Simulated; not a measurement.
# Ni3Pt (Pm-3m): notebook, part 2 of 2

**3. Single point, PBEsol, collinear spin, ferromagnetic start**

File input.yaml:

```yaml
crystal:
  lattice:
    - [3.62456679, 0.0, 0.0]
    - [0.0, 3.62456679, 0.0]
    - [0.0, 0.0, 3.62456679]
  atoms:
    - { symbol: Pt, position: [0.0, 0.0, 0.0] }
    - { symbol: Ni, position: [0.5, 0.5, 0.0], spin: 1.2666666667 }
    - { symbol: Ni, position: [0.0, 0.5, 0.5], spin: 1.2666666667 }
    - { symbol: Ni, position: [0.5, 0.0, 0.5], spin: 1.2666666667 }
hamiltonian:
  xc: pbesol
  pseudopotentials: { kind: paw }
magnetization:
  spin_polarized: true
  initial_magnetization: 3.8
  spin_locking: { lock_magnetization: hard }
kpoints:
  mp_grid: { grid: [6, 6, 6] }
scf:
  occupations: { method: fermi_dirac, width: 0.05 }
  lower_state_search: "off"
output:
  forces: true
  stress: true
  eigenvalues: true
  write_density: true
  write_potential: true
  elf: true
  volumetric_format: npy
```

Potentials or basis: built-in PAW.

Run with:

```bash
$ dft run input.yaml --threads 2 --pin off --max-ram 5632MiB --backend cpu --events-out ev --progress --plain --runs-dir out
```

What it wrote:

```text
Warning: output.stress: scf.convergence.dr2_threshold = 1e-7 eV (the SCF's general default) is looser than the 4e-10 eV advised for a printed stress (1e-10 eV for each atom of the cell: 4). What an SCF threshold leaves in a stress goes as its square root, and in the free energy as the threshold itself, and one threshold admits the most on a small cell: of the crystals measured, under no hybrid functional and no lock of the moments, on runs that ended without the residual-converged pass, on stresses that held no estimate of that error, the worst erred by over 100 MPa in a component at 1e-7 eV an atom and by under 5 at 1e-10. Set scf.convergence.dr2_threshold to 4e-10 eV or tighter. The threshold is an SCF's pass mark: one that does not reach it within its budget of iterations ends unconverged, or closes short of it on a stop that the run arms, and scf.convergence.dr2_threshold's page says what that costs each kind of run
Warning: RAYON_NUM_THREADS=2 ignored (pool sized by the plan → 2); use --threads N
Engine: dft, x86_64-unknown-linux-gnu
Pseudopotentials: kind: paw
Pseudopotential: Pt, paw, valence charge 18, recommended cutoff 420 eV (normal), Pt.paw
Pseudopotential: Ni, paw, valence charge 18, recommended cutoff 420 eV (normal), Ni.paw
Functional definition: PBEsol
  exchange = pbesol_x
  correlation = pbesol_c
Crystal: 4 atoms, lattice volume = 47.618 Å³
Basis set: ecut = 420 eV, 925 PW (Γ), exchange–correlation on 50×50×50 points (8 copies of the dense FFT grid, shifted against one another)
Bands: 46, of which v1, the nominal top of the filled ones, is band 36 counted from 1 (35 counted from 0)
Symmetry: 48 space group operations
Space group: Pm-3m (ITA 221), of the structure as read, at distance tolerance 3.6e-5 Å
Magnetic group: BNS 221.92 (UNI 1594), of the structure as read, at distance tolerance 3.6e-5 Å
k-points: 20 of 216
Non-local potential: Pt, projectors of the file, l = 0: 3, l = 1: 2, l = 2: 2, l = 3: 1
Non-local potential: Ni, projectors of the file, l = 0: 3, l = 1: 2, l = 2: 3, l = 3: 1
PAW form: soft (Blöchl's): semilocal exchange-correlation on the pseudo side does not see the compensation charge
PAW frozen core: Pt, regenerated for the run's functional, and the local potential with it (the file was generated under x = pbe(κ = 0.804, μ = 0.2195149727645171), c = pbe(β = 0.06672455060314922))
PAW frozen core: Ni, regenerated for the run's functional, and the local potential with it (the file was generated under x = pbe(κ = 0.804, μ = 0.2195149727645171), c = pbe(β = 0.06672455060314922))
PAW one-centre angular grid: Pt, 590 points (default); XC on 64 Gauss nodes
PAW one-centre angular grid: Ni, 590 points (default); XC on 64 Gauss nodes
Initial density: superposition of atomic densities (chi_scale 0.1, normalization cell)
Starting moments: Σ|m| = 3.8 μB on 3 of 4 sites
Initial wavefunctions: pseudopotential atomic-orbital guess
Functional: x = pbesol(κ = 0.804, μ = 0.12345679012345678), c = pbesol(β = 0.046)
SCF iter   1: F=—  HF=-29802.239874 eV  |F-HF|=—  |Δ(HF+E_count)|=         —  Δρ=1.81e-1 (↑5.13e-2 ↓1.81e-1)  dr2=3.68e1  dr2_m=1.93e0  M=3.800 μB ∫|m|=3.803 μB  β_m=0.30  ethr=3.10e-3  ⟨swp⟩=5.7  Hψ=6141  notcnv=0  defer=13
preconditioner: auto → Kerker (q_TF=auto, 2.923 Å⁻¹)  [metal: Δε(μ)=0.004 eV  Ē_g=9.168 eV  σ=0.050 eV  W_gap=0.02  n_scr=18 (ndim 8)  ℏωp=34.0 eV  f_vac=0.000  D(μ)=5.52/eV (n_scr^D=80)]
spin=Collinear: Kerker preconditioning applied to the charge; magnetization (m = ρ↑ − ρ↓) channel mixes plain (no charge-response kernel on spin).
SCF iter   2: F=—  HF=-29799.305553 eV  |F-HF|=—  |Δ(HF+E_count)|=    2.93e0  Δρ=6.02e-2 (↑3.36e-2 ↓6.02e-2)  dr2=2.18e0  dr2_m=8.97e-2  M=3.800 μB ∫|m|=3.819 μB  β_m=0.29  ethr=3.10e-3  ⟨swp⟩=3.2  Hψ=3655  notcnv=0  defer=109
SCF iter   3: F=—  HF=-29798.795574 eV  |F-HF|=—  |Δ(HF+E_count)|=   5.10e-1  Δρ=2.51e-2 (↑1.00e-2 ↓2.51e-2)  dr2=7.56e-1  dr2_m=4.04e-2  M=3.800 μB ∫|m|=3.818 μB  β_m=0.36  ethr=3.03e-3  ⟨swp⟩=2.1  Hψ=2963  notcnv=0  defer=110
SCF iter   4: F=—  HF=-29798.717025 eV  |F-HF|=—  |Δ(HF+E_count)|=   7.85e-2  Δρ=1.46e-2 (↑5.89e-3 ↓1.46e-2)  dr2=1.45e-1  dr2_m=1.98e-2  M=3.800 μB ∫|m|=3.833 μB  β_m=0.59  ethr=1.05e-3  ⟨swp⟩=2.0  Hψ=2032  notcnv=0  defer=110
SCF iter   5: F=—  HF=-29798.711146 eV  |F-HF|=—  |Δ(HF+E_count)|=   5.88e-3  Δρ=5.12e-3 (↑1.65e-3 ↓5.12e-3)  dr2=6.50e-3  dr2_m=3.34e-3  M=3.800 μB ∫|m|=3.862 μB  β_m=0.67  ethr=2.01e-4  ⟨swp⟩=2.2  Hψ=2732  notcnv=0  defer=113
SCF iter   6: F=—  HF=-29798.711356 eV  |F-HF|=—  |Δ(HF+E_count)|=   2.10e-4  Δρ=1.64e-3 (↑3.35e-4 ↓1.64e-3)  dr2=6.14e-4  dr2_m=3.83e-4  M=3.800 μB ∫|m|=3.873 μB  β_m=0.84  ethr=9.02e-6  ⟨swp⟩=2.0  Hψ=2752  notcnv=0  defer=113
SCF iter   7: F=—  HF=-29798.711349 eV  |F-HF|=—  |Δ(HF+E_count)|=   7.50e-6  Δρ=1.54e-4 (↑1.54e-4 ↓1.33e-4)  dr2=1.62e-5  dr2_m=4.44e-6  M=3.800 μB ∫|m|=3.876 μB  β_m=0.85  ethr=8.52e-7  ⟨swp⟩=2.0  Hψ=2410  notcnv=0  defer=113
SCF iter   8: F=—  HF=-29798.711347 eV  |F-HF|=—  |Δ(HF+E_count)|=   1.46e-6  Δρ=5.61e-5 (↑5.61e-5 ↓3.84e-5)  dr2=1.65e-6  dr2_m=2.16e-7  M=3.800 μB ∫|m|=3.876 μB  β_m=0.90  ethr=2.25e-8  ⟨swp⟩=2.2  Hψ=2858  notcnv=0  defer=113
SCF iter   9: F=—  HF=-29798.711347 eV  |F-HF|=—  |Δ(HF+E_count)|=   3.32e-7  Δρ=1.37e-5 (↑6.56e-6 ↓1.37e-5)  dr2=1.12e-7  dr2_m=2.20e-8  M=3.800 μB ∫|m|=3.876 μB  β_m=0.92  ethr=2.30e-9  ⟨swp⟩=2.0  Hψ=2619  notcnv=0  defer=113
SCF iter  10: F=-29798.711347 eV  HF=-29798.711347 eV  |F-HF|=7.67e-8  |Δ(HF+E_count)|=   4.02e-9  Δρ=9.66e-6 (↑6.10e-6 ↓9.66e-6)  dr2=9.09e-8  dr2_m=2.09e-9  M=3.800 μB ∫|m|=3.876 μB  ethr=1.39e-10  ⟨swp⟩=12.6  Hψ=11253  notcnv=0
SCF 1 converged in 10 iterations: F = -29798.711347 eV  dr2 = 9.09e-8
SCF converged after 10 iterations
Stability checked in part: among states of this total moment the steps that led to this state did not find it unstable. No probe was made; neither looks for a lower state of another moment (fixed_total_moment; see scf.lower_state_search)
Magnetization: 3.8000 μB (37.9000 up, 34.1000 down)
Absolute magnetization: 3.8769 μB (∫|ρ↑−ρ↓|, with the PAW one-centre terms)
Spin contamination: 0.0231 ħ² per cell (⟨S²⟩ above its minimum at these occupations)
Per-site moments (μB) at R_I (Å): [(0.543502557209317, 1.0572192493799297), (1.0847768233717596, 1.0572192493799297), (1.0847768233717592, 1.0572192493799297), (1.0847768233717598, 1.0572192493799297)]
Free energy (F): -29798.711347 eV
Harris-Foulkes:  -29798.711347 eV  (|F-HF|=7.67e-8)
Internal energy: -29798.671723 eV  (E = F + TS)
E sigma→0 (E₀):  -29798.691535 eV
Entropy (-TS):   -0.039623 eV (-9.906 meV/atom)
Fermi energy:    20.155302 (↑ 20.706860, ↓ 19.603744) eV
--- Per-component energies (eV) ---
  E_band       = -969.274608
  E_kinetic    = 1482.405254
  E_local      = -11877.929639  (includes V_loc(G=0)·N_el)
  E_nonlocal   = 2110.154883
  E_hartree    = 4901.283521
  E_xc         = -514.214390
  E_vxc        = -630.968897  (∫ρ·V_xc dr)
  E_paw        = -14098.127862  (= ΣΔE_a)
  E_vpaw       = -1855.534508  (= ΣTr[D̂ρ^β])
  E_aug_tail   = 0.001783  (compensation charges beyond the density's cutoff)
  E_ewald      = -11803.124121
  E_core_change = 0.878848  (= ΣΔE_core)
  E_smearing   = -0.039623  (= −TS)
  E_closure    = 0.000000  (closes the sum)
  Σ components = -29798.711347   (vs F -29798.711347, Δ=0.00e0)
--- Forces (eV/Å), atoms counted from 1 ---
  atom   1  Pt    -0.00000000     0.00000000    -0.00000000
  atom   2  Ni     0.00000000    -0.00000000     0.00000000
  atom   3  Ni     0.00000000     0.00000000     0.00000000
  atom   4  Ni     0.00000000    -0.00000000     0.00000000
  max |Σ_I F_I| component: 1.58e-28 eV/Å
--- Stress (GPa, compression-positive) ---
       -1.659041       0.000000       0.000000
        0.000000      -1.659041       0.000000
        0.000000       0.000000      -1.659041
  P = ⅓ Tr σ = -1.6590 GPa (-16.590 kbar)
--- Band table (eV; the first three rows and the last of 40) ---
  k-point 0 ↑: bands = ["-84.0297", "-84.0072", "-84.0072", "-78.9929", "-44.5899", "-44.5899", "-44.5899", "-44.5370", "-44.5370", "-44.5370", "-44.4769", "-44.4769", "-44.4769", "-33.1957", "-33.1957", "-33.1957", "10.0597", "13.5261", "13.5261", "14.4234", "14.4234", "14.4234", "14.9755", "16.8029", "16.8029", "16.8029", "18.0364", "18.0364", "18.6219", "18.6977", "18.6977", "18.6977", "19.1372", "19.1372", "19.5685", "19.5685", "19.5685", "21.7524", "21.7524", "21.7524", "27.7290", "29.8135", "29.8135", "32.0407", "32.0407", "32.0407"]
  k-point 1 ↑: bands = ["-84.0283", "-84.0086", "-84.0072", "-78.9929", "-44.5859", "-44.5859", "-44.5834", "-44.5381", "-44.5381", "-44.5373", "-44.4836", "-44.4797", "-44.4797", "-33.1988", "-33.1959", "-33.1959", "10.4261", "13.6972", "13.7163", "14.5308", "14.5675", "14.5675", "15.0888", "16.6699", "16.9054", "16.9054", "17.9128", "18.0811", "18.2014", "18.2014", "18.5047", "18.6980", "18.9036", "18.9503", "18.9503", "19.0051", "19.5588", "20.3081", "22.9346", "22.9346", "28.3032", "29.4747", "31.1593", "31.7925", "31.7925", "31.8806"]
  k-point 2 ↑: bands = ["-84.0249", "-84.0120", "-84.0072", "-78.9929", "-44.5761", "-44.5761", "-44.5666", "-44.5418", "-44.5418", "-44.5378", "-44.5009", "-44.4856", "-44.4856", "-33.2053", "-33.1964", "-33.1964", "11.4325", "13.9347", "14.0942", "14.7991", "14.9788", "14.9788", "15.4291", "16.3495", "17.0542", "17.0542", "17.2463", "17.2463", "17.5914", "18.0642", "18.1170", "18.2266", "18.3072", "18.3072", "18.4804", "18.6985", "18.7748", "19.5411", "25.0155", "25.0155", "28.6511", "28.8638", "29.9240", "29.9240", "30.8589", "31.6903"]
  k-point 19 ↓: bands = ["-82.7083", "-82.7083", "-82.7083", "-78.6786", "-43.3506", "-43.3146", "-43.3146", "-43.3146", "-43.2176", "-43.2176", "-43.2176", "-43.2099", "-43.2099", "-32.8250", "-32.8250", "-32.8250", "13.9499", "13.9499", "13.9499", "14.9580", "16.8374", "16.8374", "17.7345", "17.7345", "17.7345", "17.9753", "17.9753", "17.9753", "19.0505", "19.3654", "19.3654", "19.3654", "19.7684", "19.7684", "19.7684", "20.0644", "20.0644", "20.0644", "20.0984", "20.0984", "24.7696", "26.5444", "26.5444", "26.5444", "38.7255", "38.7255"]
```

It took 8.3 s on 2 threads of Intel Xeon at 2.50GHz (Skylake/Cascade Lake), shared host; peak memory 0.4 GiB.

What came out:

- Free energy: -29798.7113 eV
- Pressure: -1.7 GPa
- Net moment: 3.80 μB per cell
- Absolute moment: 3.88 μB per cell
- Site moments: Pt +0.54; Ni +1.08 μB

Caveat: the total moment is fixed, so each spin has its own Fermi level; the PAW data sets come from PBE, with cores solved anew for the run's functional, which leaves a small shift of forces and pressure; the thresholds are loose for stress.

**4. Single point, PBEsol, collinear spin, ferromagnetic start**

Edit input.yaml of step 3 so:

```diff
@@ -7,5 +7,5 @@
     - { symbol: Pt, position: [0.0, 0.0, 0.0] }
-    - { symbol: Ni, position: [0.5, 0.5, 0.0], spin: 1.2666666667 }
-    - { symbol: Ni, position: [0.0, 0.5, 0.5], spin: 1.2666666667 }
-    - { symbol: Ni, position: [0.5, 0.0, 0.5], spin: 1.2666666667 }
+    - { symbol: Ni, position: [0.5, 0.5, 0.0], spin: 1.5 }
+    - { symbol: Ni, position: [0.0, 0.5, 0.5], spin: 1.5 }
+    - { symbol: Ni, position: [0.5, 0.0, 0.5], spin: 1.5 }
 hamiltonian:
@@ -15,3 +15,3 @@
   spin_polarized: true
-  initial_magnetization: 3.8
+  initial_magnetization: 4.5
   spin_locking: { lock_magnetization: hard }
```

Run with:

```bash
$ dft run input.yaml --threads 2 --pin off --max-ram 5632MiB --backend cpu --events-out ev --progress --plain --runs-dir out
```

Wall time 7.9 s (2 threads of Intel Xeon at 2.50GHz (Skylake/Cascade Lake), shared host); peak memory 0.4 GiB.

It converged, with:

```yaml
Free_energy: -29798.1434 eV
Pressure: 1.2 GPa
Net_moment: 4.50 μB per cell
Absolute_moment: 4.51 μB per cell
Site_moments: Pt +0.70; Ni +1.23 μB
```

Caveat: the total moment is fixed, so each spin has its own Fermi level; the PAW data sets come from PBE, with cores solved anew for the run's functional, which leaves a small shift of forces and pressure; the thresholds are loose for stress.

**5. Single point, PBEsol, collinear spin, ferromagnetic start**

Edit input.yaml of step 4 so:

```diff
@@ -7,5 +7,5 @@
     - { symbol: Pt, position: [0.0, 0.0, 0.0] }
-    - { symbol: Ni, position: [0.5, 0.5, 0.0], spin: 1.5 }
-    - { symbol: Ni, position: [0.0, 0.5, 0.5], spin: 1.5 }
-    - { symbol: Ni, position: [0.5, 0.0, 0.5], spin: 1.5 }
+    - { symbol: Ni, position: [0.5, 0.5, 0.0], spin: 2.0 }
+    - { symbol: Ni, position: [0.0, 0.5, 0.5], spin: 2.0 }
+    - { symbol: Ni, position: [0.5, 0.0, 0.5], spin: 2.0 }
 hamiltonian:
@@ -15,3 +15,3 @@
   spin_polarized: true
-  initial_magnetization: 4.5
+  initial_magnetization: 6.0
   spin_locking: { lock_magnetization: hard }
```

Potentials or basis: built-in PAW.

Run with:

```bash
$ dft run input.yaml --threads 2 --pin off --max-ram 5632MiB --backend cpu --events-out ev --progress --plain --runs-dir out
```

What it wrote:

```text
Warning: output.stress: scf.convergence.dr2_threshold = 1e-7 eV (the SCF's general default) is looser than the 4e-10 eV advised for a printed stress (1e-10 eV for each atom of the cell: 4). What an SCF threshold leaves in a stress goes as its square root, and in the free energy as the threshold itself, and one threshold admits the most on a small cell: of the crystals measured, under no hybrid functional and no lock of the moments, on runs that ended without the residual-converged pass, on stresses that held no estimate of that error, the worst erred by over 100 MPa in a component at 1e-7 eV an atom and by under 5 at 1e-10. Set scf.convergence.dr2_threshold to 4e-10 eV or tighter. The threshold is an SCF's pass mark: one that does not reach it within its budget of iterations ends unconverged, or closes short of it on a stop that the run arms, and scf.convergence.dr2_threshold's page says what that costs each kind of run
Warning: RAYON_NUM_THREADS=2 ignored (pool sized by the plan → 2); use --threads N
[... 4 set-up lines as earlier in the session ...]
[... 74 lines left out ...]
  P = ⅓ Tr σ = 8.6128 GPa (86.128 kbar)
--- Band table (eV; the first three rows and the last of 40) ---
  k-point 0 ↑: bands = ["-84.7167", "-84.6947", "-84.6947", "-79.1594", "-45.2557", "-45.2557", "-45.2557", "-45.2132", "-45.2132", "-45.2132", "-45.1291", "-45.1291", "-45.1291", "-33.3801", "-33.3801", "-33.3801", "9.8970", "13.2479", "13.2479", "14.0771", "14.0771", "14.0771", "14.5621", "16.2810", "16.2810", "16.2810", "17.4773", "17.4773", "17.9799", "18.0788", "18.0788", "18.0788", "18.6646", "18.6646", "19.1467", "19.1467", "19.1467", "21.5766", "21.5766", "21.5766", "27.4123", "29.5487", "29.5487", "31.8495", "31.8495", "31.8495", "34.3781"]
  k-point 1 ↑: bands = ["-84.7154", "-84.6960", "-84.6947", "-79.1594", "-45.2521", "-45.2521", "-45.2502", "-45.2142", "-45.2142", "-45.2134", "-45.1348", "-45.1316", "-45.1316", "-33.3832", "-33.3803", "-33.3803", "10.2631", "13.4207", "13.4387", "14.1855", "14.2257", "14.2257", "14.6780", "16.1516", "16.3838", "16.3838", "17.3597", "17.5198", "17.6568", "17.6568", "17.8707", "18.0790", "18.4344", "18.5065", "18.5065", "18.5290", "19.1346", "20.1053", "22.7074", "22.7074", "28.0050", "29.2209", "30.9032", "31.5880", "31.5880", "31.6733", "32.9798"]
  k-point 2 ↑: bands = ["-84.7120", "-84.6994", "-84.6947", "-79.1594", "-45.2432", "-45.2432", "-45.2372", "-45.2177", "-45.2177", "-45.2139", "-45.1483", "-45.1368", "-45.1368", "-33.3895", "-33.3808", "-33.3808", "11.2683", "13.6818", "13.8248", "14.4621", "14.6577", "14.6577", "15.0146", "15.8321", "16.6127", "16.6127", "16.6951", "16.6951", "17.0637", "17.5269", "17.6440", "17.6551", "17.8024", "17.8024", "18.0795", "18.1749", "18.2779", "19.1122", "24.7667", "24.7667", "28.3602", "28.6202", "29.6939", "29.6939", "30.6542", "31.4643", "34.7361"]
  k-point 19 ↓: bands = ["-82.9591", "-82.9591", "-82.9591", "-78.5745", "-43.5672", "-43.5605", "-43.5605", "-43.5605", "-43.4653", "-43.4653", "-43.4653", "-43.4290", "-43.4290", "-32.6867", "-32.6867", "-32.6867", "14.0566", "14.0566", "14.0566", "14.9538", "16.9142", "16.9142", "17.6448", "17.6448", "17.6448", "17.8141", "17.8141", "17.8141", "19.2888", "19.5053", "19.5053", "19.5053", "19.5728", "19.5728", "19.5728", "19.9600", "19.9600", "19.9600", "20.0158", "20.0158", "24.7596", "26.6016", "26.6016", "26.6016", "38.9100", "38.9100", "38.9100"]
```

Wall time 9.7 s (2 threads of Intel Xeon at 2.50GHz (Skylake/Cascade Lake), shared host); peak memory 0.4 GiB.

Results:

* Free energy: -29796.1980 eV
* Pressure: 8.6 GPa
* Net moment: 6.00 μB per cell
* Absolute moment: 6.00 μB per cell
* Site moments: Pt +1.05; Ni +1.52 μB

Caveat: the total moment is fixed, so each spin has its own Fermi level; the PAW data sets come from PBE, with cores solved anew for the run's functional, which leaves a small shift of forces and pressure; the thresholds are loose for stress. The run has no spin-orbit coupling, so splittings on Pt are missing.

**6. Summary**

| fixed moment (μB) | pressure (GPa) | moment (μB) |
| --- | --- | --- |
| 3.0 | -3.6 | 3.00 |
| 3.8 | -1.7 | 3.80 |
| 4.5 | 1.2 | 4.50 |
| 6.0 | 8.6 | 6.00 |

Alike in all rows: task single point; level PBEsol; potentials or basis built-in PAW; spin collinear, ferromagnetic start; cell as given; k mesh 6 × 6 × 6; cutoff (eV) 420; smearing fermi-dirac 0.05 eV.

Caveats: the total moment is fixed, so each spin has its own Fermi level; the PAW data sets come from PBE, with cores solved anew for the run's functional, which leaves a small shift of forces and pressure; the thresholds are loose for stress.

Total energies depend on the potentials used, so only differences within one code and one set of settings carry meaning.
